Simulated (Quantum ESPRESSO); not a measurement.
Crystal: MoPt.

```
CELL_PARAMETERS angstrom
2.82147 0.00000 0.00000
-1.41074 2.44347 0.00000
0.00000 0.00000 4.52709
ATOMIC_POSITIONS crystal
Pt 0.33333 0.66667 0.50000
Mo 0.66667 0.33333 0.00000
```

The cell comes from a database or a generator and needn't be the stable form of this composition.

| Item | Value |
| --- | --- |
| Program | Quantum ESPRESSO 7.5 |
| Task | single point |
| Functional | PBE |
| Potentials or basis | SSSP 1.3 efficiency PBE |
| Cutoff | 816 eV |
| Density cutoff | 5987 eV |
| k mesh | 11 × 11 × 6 |
| Occupations | fermi-dirac, width 0.05 eV |
| Spin | no spin polarisation |

On this cell: pressure -2.4 GPa; largest force under 0.003 eV/Å; band gap on the k mesh none (metal or under the smearing width).

The same run follows on a disturbed copy (atoms moved at random, drawn with an rms of 0.05 Å):

```
Pt Mo
1.0
     2.82147    0.00000    0.00000
    -1.41074    2.44347    0.00000
     0.00000    0.00000    4.52709
Pt Mo
1 1
Direct
  0.34047 0.67030 0.50350
  0.67742 0.33100 0.01314
```

What does the disturbed cell give?

The energy (extrapolated to zero smearing) moves by +5.4 meV/atom; pressure -2.1 GPa; largest force 0.450 eV/Å; band gap on the k mesh none (metal or under the smearing width).

Forces on the atoms (eV/Å):
```
Pt   0.093 -0.072  0.434
Mo  -0.093  0.072 -0.434
```

Stress tensor (GPa, compression positive):
```
-2.80  0.25  0.10
 0.25 -2.40 -0.08
 0.10 -0.08 -1.15
```

Timing: of two timed runs behind this (PBE single point; inputs of 2 atoms), the shorter needed 49 s of wall time and the longer 4.5 min, on one thread of Arm Neoverse V1. Launch command: `OMP_NUM_THREADS=1 pw.x -in pw.in > pw.out`. The hosts were shared, so the times are rough.
